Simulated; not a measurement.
**MoS2 with oxygen replacing S: Gradients around a point defect**

Defect: oxygen replacing S, neutral cell, 36 atoms; a supercell of MoS2 (space group P6_3/mmc) built from an entry of the Crystallography Open Database (COD), with the ions relaxed around the defect (PBE).

```cif
data_structure
_symmetry_space_group_name_H-M 'P 1'
_symmetry_Int_Tables_number 1
_cell_length_a 9.5070
_cell_length_b 6.3380
_cell_length_c 12.3240
_cell_angle_alpha 90.000
_cell_angle_beta 90.000
_cell_angle_gamma 120.000
_cell_volume 643.10
loop_
_atom_site_label
_atom_site_type_symbol
_atom_site_fract_x
_atom_site_fract_y
_atom_site_fract_z
_atom_site_occupancy
Mo1 Mo 0.11102 0.33328 0.24951 1
Mo2 Mo 0.11108 0.83334 0.25004 1
Mo3 Mo 0.44429 0.33326 0.25004 1
Mo4 Mo 0.44426 0.83319 0.25001 1
Mo5 Mo 0.77776 0.33329 0.25001 1
Mo6 Mo 0.77775 0.83338 0.24999 1
Mo7 Mo 0.21872 0.17265 0.74908 1
Mo8 Mo 0.21820 0.65500 0.74910 1
Mo9 Mo 0.55408 0.16463 0.74572 1
Mo10 Mo 0.55550 0.66749 0.74658 1
Mo11 Mo 0.89758 0.17323 0.74938 1
Mo12 Mo 0.88980 0.66729 0.74778 1
O13 O 0.11110 0.33320 0.66023 1
S14 S 0.11193 0.83407 0.62174 1
S15 S 0.44012 0.33317 0.62021 1
S16 S 0.43904 0.82612 0.62015 1
S17 S 0.78207 0.33329 0.62100 1
S18 S 0.78269 0.84028 0.62123 1
S19 S 0.22236 0.16637 0.12316 1
S20 S 0.22232 0.66718 0.12316 1
S21 S 0.55546 0.16663 0.12330 1
S22 S 0.55546 0.66660 0.12324 1
S23 S 0.88845 0.16638 0.12313 1
S24 S 0.88882 0.66661 0.12320 1
S25 S 0.11184 0.33380 0.88270 1
S26 S 0.11420 0.83570 0.87360 1
S27 S 0.44368 0.33195 0.87274 1
S28 S 0.44271 0.83276 0.87291 1
S29 S 0.77674 0.33011 0.87317 1
S30 S 0.77812 0.83601 0.87375 1
S31 S 0.22179 0.16699 0.37669 1
S32 S 0.22177 0.66572 0.37667 1
S33 S 0.55544 0.16655 0.37670 1
S34 S 0.55546 0.66666 0.37671 1
S35 S 0.88944 0.16709 0.37664 1
S36 S 0.88893 0.66673 0.37673 1
```

Sites (sets of like atoms) are named by element and the number of their first atom in this list.

The defect sits at fractional position (0.1111, 0.3332, 0.6602).

The numbers come from a DFT calculation (PBE, plane waves and PAW, scalar-relativistic, 420 eV cutoff, Γ-centred 3×4×2 k-points, Fermi–Dirac smearing 0.01 eV).

C_Q = eQV_zz/h, which is 24.18 MHz for Q = 1 b and V_zz = 10²¹ V/m²; η = (V_xx − V_yy)/V_zz.

Moments used: Q(17O) = -25.58 mb; Q(95Mo) = -22.00 mb; Q(33S) = -69.40 mb.

The last gradient column comes from a run on the pure host: its own cell of 6 atoms at the same lattice, PBE, 12×12×3 k-points, ions relaxed with PBE. Small differences can come from the two k-meshes.

Question: What gradients do the nuclei at and around the defect feel?

Answer: The run is not spin-polarised.

```json
{"site": "O", "atoms alike": "1", "distance (Å)": "0.00", "to the next image (Å)": "6.34", "V_zz (10²¹ V/m²)": "-5.40", "η": "0.01", "C_Q (MHz)": "3.34", "V_zz (η) in the pure host": "S -5.30 (0.00)"}
{"site": "Mo11", "atoms alike": "1", "distance (Å)": "2.07", "to the next image (Å)": "6.67", "V_zz (10²¹ V/m²)": "-7.27", "η": "0.12", "C_Q (MHz)": "3.87", "V_zz (η) in the pure host": "-7.62 (0.00)"}
{"site": "Mo8", "atoms alike": "1", "distance (Å)": "2.08", "to the next image (Å)": "5.01", "V_zz (10²¹ V/m²)": "-7.02", "η": "0.15", "C_Q (MHz)": "3.73", "V_zz (η) in the pure host": "-7.62 (0.00)"}
{"site": "Mo7", "atoms alike": "1", "distance (Å)": "2.08", "to the next image (Å)": "5.01", "V_zz (10²¹ V/m²)": "-7.02", "η": "0.13", "C_Q (MHz)": "3.73", "V_zz (η) in the pure host": "-7.62 (0.00)"}
{"site": "S25", "atoms alike": "1", "distance (Å)": "2.74", "to the next image (Å)": "6.91", "V_zz (10²¹ V/m²)": "-5.82", "η": "0.01", "C_Q (MHz)": "9.77", "V_zz (η) in the pure host": "-5.30 (0.00)"}
{"site": "S16", "atoms alike": "1", "distance (Å)": "3.16", "to the next image (Å)": "5.51", "V_zz (10²¹ V/m²)": "-4.94", "η": "0.23", "C_Q (MHz)": "8.29", "V_zz (η) in the pure host": "-5.30 (0.00)"}
{"site": "S18", "atoms alike": "1", "distance (Å)": "3.16", "to the next image (Å)": "5.51", "V_zz (10²¹ V/m²)": "-5.05", "η": "0.23", "C_Q (MHz)": "8.48", "V_zz (η) in the pure host": "-5.30 (0.00)"}
{"site": "S17", "atoms alike": "1", "distance (Å)": "3.17", "to the next image (Å)": "5.51", "V_zz (10²¹ V/m²)": "-5.02", "η": "0.25", "C_Q (MHz)": "8.42", "V_zz (η) in the pure host": "-5.30 (0.00)"}
{"site": "S15", "atoms alike": "1", "distance (Å)": "3.17", "to the next image (Å)": "5.51", "V_zz (10²¹ V/m²)": "-4.94", "η": "0.25", "C_Q (MHz)": "8.29", "V_zz (η) in the pure host": "-5.30 (0.00)"}
{"site": "S14", "atoms alike": "1", "distance (Å)": "3.20", "to the next image (Å)": "3.21", "V_zz (10²¹ V/m²)": "-4.79", "η": "0.38", "C_Q (MHz)": "8.03", "V_zz (η) in the pure host": "-5.30 (0.00)"}
{"site": "Mo10", "atoms alike": "1", "distance (Å)": "3.81", "to the next image (Å)": "4.95", "V_zz (10²¹ V/m²)": "-7.57", "η": "0.14", "C_Q (MHz)": "4.03", "V_zz (η) in the pure host": "-7.62 (0.00)"}
{"site": "Mo12", "atoms alike": "1", "distance (Å)": "3.81", "to the next image (Å)": "3.81", "V_zz (10²¹ V/m²)": "-7.58", "η": "0.03", "C_Q (MHz)": "4.03", "V_zz (η) in the pure host": "-7.62 (0.00)"}
{"site": "Mo5", "atoms alike": "1", "distance (Å)": "5.97", "to the next image (Å)": "7.46", "V_zz (10²¹ V/m²)": "-7.60", "η": "0.00", "C_Q (MHz)": "4.04", "V_zz (η) in the pure host": "-7.62 (0.00)"}
{"site": "S21", "atoms alike": "1", "distance (Å)": "7.48", "to the next image (Å)": "7.48", "V_zz (10²¹ V/m²)": "-5.32", "η": "0.01", "C_Q (MHz)": "8.93", "V_zz (η) in the pure host": "-5.30 (0.00)"}
```

The nearest sites are listed, then the nearest (where missing) and the farthest of each element: 14 of 33 sites, with |V_zz| up to 7.64 on the others.

Against the pure host, among the host's own atoms, the gradient tensor moves most on S14 at 3.20 Å, by 1.16 along its most changed direction (V_zz from -5.30 to -4.79); on S21, the farthest listed (7.48 Å), it moves by 0.04.

The impurity has 3 Mo at 2.07–2.08 Å. It stands 0.5 Å off the host's site.

The defect repeats with the cell of 36 atoms, so it feels its images. S14, Mo12 and S21 lie about as near to a second image as to the first, so V_zz and η there (zeros too) aren't those beside a lone defect. The shape of the repeated cell lowers the symmetry of the defect's site from 3m to 1, so η and the spread among like neighbours partly reflect the cell. Without spin–orbit coupling (the program notes it for Mo) the gradients can shift by some per cent, and by up to a factor of two as the program warns.

Cost: of two timed runs behind this (inputs of 6 to 36 atoms), the shorter took 98 s of wall time and the longer 5.4 min, on 1 to 4 threads of Arm Neoverse N1 or Arm Neoverse V1. Launch command of the longer: `dft run input.yaml --threads 4 --pin off --max-ram 8192MiB --backend cpu --events-out ev --progress --plain --runs-dir out`. The machines were shared with other jobs. The program was a development build.
